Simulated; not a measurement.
Cell and atoms are relaxed with the symmetry kept. Start:

```cif
data_structure
_symmetry_space_group_name_H-M 'Fd-3m:1'
_symmetry_Int_Tables_number 227
_cell_length_a 6.7860
_cell_length_b 6.7860
_cell_length_c 6.7860
_cell_angle_alpha 90.000
_cell_angle_beta 90.000
_cell_angle_gamma 90.000
_cell_volume 312.49
loop_
_atom_site_label
_atom_site_type_symbol
_atom_site_symmetry_multiplicity
_atom_site_Wyckoff_symbol
_atom_site_fract_x
_atom_site_fract_y
_atom_site_fract_z
_atom_site_occupancy
Li1 Li 8 b 0.00000 0.00000 0.50000 1
In1 In 8 a 0.50000 0.00000 0.50000 1
```

Computed with an electronic-structure code, DFT PBE, scalar-relativistic, plane waves, PAW.

Settings: cutoff 420 eV, Γ-centred mesh 12×12×12 on the computed 4-atom cell, Gaussian smearing of 0.10 eV; no spin polarisation.

Question: What does it relax to?

Answer: The volume rises by 0.99 Å³/atom to 20.52 Å³/atom, and the energy falls by 5.4 meV/atom. Final structure:
```
CELL_PARAMETERS angstrom
0.00000 3.44950 3.44950
3.44950 0.00000 3.44950
3.44950 3.44950 0.00000
ATOMIC_POSITIONS crystal
Li 0.00000 0.00000 0.00000
Li 0.25000 0.25000 0.25000
In 0.50000 0.50000 0.50000
In 0.75000 0.75000 0.75000
```

Run time: a run of the PBE cell relaxation behind this (4 atoms in its input) took 35 s on one thread (processor not recorded). The program was a development build.
